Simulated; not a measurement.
Debugging a surface slab of Zn, space group Fm-3m (the DFT code, driven from Python).

`slab_zn.py`:
```python
'''Slab calculation for Zn.'''

import dft as az
from ase import Atoms
from ase.build import surface
import numpy as np


def main() -> None:
    atoms = Atoms(
        ['Zn'],
        scaled_positions=[
            (0.0, 0.0, 0.0),
        ],
        cell=[
            (0.0, 1.964776, 1.964776),
            (1.964776, 0.0, 1.964776),
            (1.964776, 1.964776, 0.0),
        ],
        pbc=True,
    )
    # Miller indices count the vectors of the cell as typed
    slab = surface(atoms, (1, 0, 1), 4, vacuum=6.0)
    slab.pbc = True

    print(slab.get_chemical_formula(), 'area {:.3f} A^2, cell height {:.2f} A'.format(np.linalg.norm(np.cross(slab.cell[0], slab.cell[1])), slab.cell[2, 2]))


    def common(structure):
        return (
            az.Crystal.from_ase(structure).calculation()
            .occupations('Marzari-Vanderbilt')
            .functional('lda')
            .basis(31 * az.Ry)
            .pseudopotentials('ultrasoft')
        )


    calc = common(slab)
    calc = calc.kpoints(6, 6, 1)
    calc = calc.electric_field(axis=3, dipole_correction=True)
    calc = calc.potential()
    calc = calc.forces()
    outcome = calc.run()
    rep = outcome.report

    print(f'slab free energy {rep["free_energy_ev"]:.4f} eV, Fermi level {rep["fermi_energy_ev"]:.3f} eV')
    for key, value in rep['work_function'].items():
        if isinstance(value, float):
            print(f'{key:34s} {value:12.5f}')

    # two faces, so half the excess energy for each
    bulk = common(atoms).kpoints(10, 10, 10).run().report
    excess = rep['free_energy_ev'] - bulk['free_energy_ev'] * len(slab) / len(atoms)
    area = np.linalg.norm(np.cross(slab.cell[0], slab.cell[1]))
    print(f'mean surface energy {excess / (2 * area) * 16.02177:.3f} J/m^2 ({1000 * excess / (2 * area):.1f} meV/A^2)')

    v = outcome.potential()
    profile = (v.v_es_ev + (0 if v.v_field_ev is None else v.v_field_ev)).mean(axis=(0, 1))
    height = outcome.lattice.cell_ang[2][2]
    print('z (A)   planar potential less the Fermi level (eV)')
    for i in range(0, len(profile), max(len(profile) // 24, 1)):
        print(f'{i * height / len(profile):6.2f} {profile[i] - rep["fermi_energy_ev"]:9.3f}')


if __name__ == '__main__':
    main()
```

```console
$ python slab_zn.py
Zn4 area 7.721 A^2, cell height 17.89 A
Traceback (most recent call last):
  File "slab_zn.py", line 67, in <module>
    main()
    ~~~~^^
  File "slab_zn.py", line 39, in main
    calc = common(slab)
  File "slab_zn.py", line 35, in common
    .pseudopotentials('ultrasoft')
     ~~~~~~~~~~~~~~~~^^^^^^^^^^^^^
  ...
dft.errors.InputError: .pseudopotentials('ultrasoft'): not one of nc, nc_fr, paw, paw_fr, all_electron  [hamiltonian.pseudopotentials.kind]
```
(Library frames cut from the traceback.)

What is wrong, and how is it mended?

The fault: that kind of potential isn't served. Mended:

```diff
--- before
+++ after
@@ -34,3 +34,2 @@
             .basis(31 * az.Ry)
-            .pseudopotentials('ultrasoft')
         )
```

After the fix:

```console
$ python slab_zn.py
Zn4 area 7.721 A^2, cell height 17.89 A
RunWarning: efield: at this solve's end the planar-averaged density reaches 2.34e-5 e/Å³ inside the ramp window [0.8941, 0.1059] (bound 1e-5 e/Å³); the window's nearer edge stands 4.11 Å from this solve's nearest atom along the axis. Its work functions, free [...]
RunWarning: The output density's exchange-correlation potential varies sharply where the density is thin. Do not read a vacuum level from v_tot or v_xc, or from such a field of the output density. On a cell that repeats whose density bears no net charge and [...]
slab free energy -12983.3801 eV, Fermi level 2.218 eV
ramp_position                           0.95000
ramp_width                              0.10000
amplitude_v_ang                         0.00000
dipole_field_v_ang                      0.00002
dipole_moment_e_ang                     0.00001
phi_plus_ev                             4.46481
phi_minus_ev                            4.46511
vacuum_level_plus_ev                    6.68235
vacuum_level_minus_ev                   6.68264
flatness_plus_ev_ang                    0.00293
flatness_minus_ev_ang                   0.00293
ramp_density_extremum_e_ang3            0.00002
ramp_density_minimum_e_ang3            -0.00000
ramp_density_bound_e_ang3               0.00001
ramp_density_effective_e_ang3           0.00002
plane_spacing_ang                       0.14912
mean surface energy 1.377 J/m^2 (85.9 meV/A^2)
z (A)   planar potential less the Fermi level (eV)
  0.00     4.465
  0.75     4.465
  1.49     4.465
  2.24     4.463
  2.98     4.449
  3.73     4.352
  4.47     3.700
  5.22    -0.985
  5.96   -10.619
  6.71    -3.170
  7.46    -6.423
  8.20    -9.923
  8.95    -0.959
  9.69    -9.923
 10.44    -6.423
 11.18    -3.170
 11.93   -10.619
 12.68    -0.985
 13.42     3.700
 14.17     4.352
 14.91     4.449
 15.66     4.463
 16.40     4.465
 17.15     4.465
```
(Warnings from the package without file and line, shortened.)

Total energies depend on the potentials; only differences at equal settings carry meaning. A total without «per atom» is that of the cell as typed. The density doesn't vanish in the vacuum (a short gap or a low cutoff), which blurs the vacuum level. For a metal this k-point mesh is coarse: on a finer one energies can move by several to tens of meV an atom and pressures by half a GPa or more, differences at one mesh by less. The zero of the levels is a convention of the potentials, so an absolute Fermi energy is no work function. This isn't the structure that Zn takes at ambient conditions. The slab is thin and cut from the structure as given; a cut can leave two unlike or polar faces, and the surface energy is then their mean. Miller indices refer to the vectors of the cell as typed, and the lattice isn't relaxed for this functional, so relaxation and surface energy can hold strain. The whole script took 6.6 s on 1 thread of AMD EPYC 7R13 Processor (Zen 3), on a shared host, peak memory 0.46 GiB.

(Lines on the test bed's own set-up are left out of the output.)
